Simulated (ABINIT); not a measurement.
Here is an ABINIT 10.8.3 (patched build) calculation.

Contents of run.abi:

```
# Pseudopotentials
pp_dirpath "./"
pseudos "Te.GGA_PBE-JTH.xml, Cd.GGA_PBE-JTH.xml"

# Structure
acell 3*1.0 Angstrom
rprim
     4.6332671542     0.0000000000     0.0000000000
    -2.3166335771     4.0125270580     0.0000000000
     0.0000000000     0.0000000000     7.6024321800
ntypat 2
znucl 52 48
natom 4
typat 1 1 2 2
xred
     0.6606240000     0.3336210000     0.8712830000
     0.3331710000     0.6655940000     0.3752490000
     0.6724650000     0.3236870000     0.5030890000
     0.3334420000     0.6746560000    -0.0011610000
chkprim 0
chksymtnons 0
tolsym 1.0e-6

# Plane-wave basis
ecut 22.0
pawecutdg 44.0

# k points
kptopt 1
ngkpt 7 7 4
nshiftk 1
shiftk 0.0 0.0 0.0

# Exchange and correlation
ixc 11

# Bands and occupations
nband 22
occopt 3
tsmear 0.00183747

# SCF cycle
nstep 100
tolvrs 1.0e-9

# Output
iomode 3
prtwf 0
prtden 0
prteig 0
prtebands 0
enunit 1
```

Potentials or basis: JTH PAW PBE v2.0.

The run is started by

```sh
$ abinit run.abi > log 2>&1
```

(1) Predict the band gap on the k mesh.

(2) Predict the largest force.

(3) What does it give for the pressure?

Answers

(1) 0.66 eV, direct.

(2) 0.279 eV/Å.

(3) 1.1 GPa.

Caveat: spin-orbit coupling is left out, which moves the levels of the heavy elements.

Timing: the PBE single point behind this (4 atoms in its input) took 9.4 min of wall time on one thread of Arm Neoverse V2. The host was shared with other jobs, which can slow a run.
